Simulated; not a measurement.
ScCuS$_{2}$, a database entry at a rescaled volume

```
S Cu Sc
1.0
     1.87579    3.24896    0.00000
    -1.87579    3.24896    0.00000
     0.00000    0.00000    6.12786
S Cu Sc
2 1 1
Cartesian
  -0.0002 2.1661 4.7552
  0.0002 4.3318 1.5577
  -0.0002 2.1661 2.5284
  0.0000 0.0000 0.0000
```

Level: r2SCAN, no spin polarisation; 500 eV; 8×8×4 Γ-centred mesh; fermi-dirac occupations (width 0.1 eV); the program, fixed geometry.

Task: What does the stress say?

Result: The pressure is -2.5 GPa (compression positive), so with the atoms held at these fractions the cell would first shrink.

Task: Which orbitals make up the band edges?

Result: Within 0.7 eV of the edges, the states project mainly on Cu d (52 %) and S p (39 %) below the gap and on Sc d (81 %) above it.

Task: What do density and ELF say about some of the short contacts?

Result: S–Cu at 2.23 Å: least valence density 0.57 e/Å³ and ELF 0.24 there. S–Sc at 2.56 Å: least valence density 0.34 e/Å³ and ELF 0.23 there. Both are smooth PAW fields, read partly inside the augmentation spheres.

Task: What is the band gap?

Result: The gap is 1.12 eV, indirect (the least direct gap found is 1.78 eV).

Origin: a database entry at a rescaled volume.

The run behind this (4 atoms in its input) took 61 s on one thread (processor not recorded). The program was a development build.
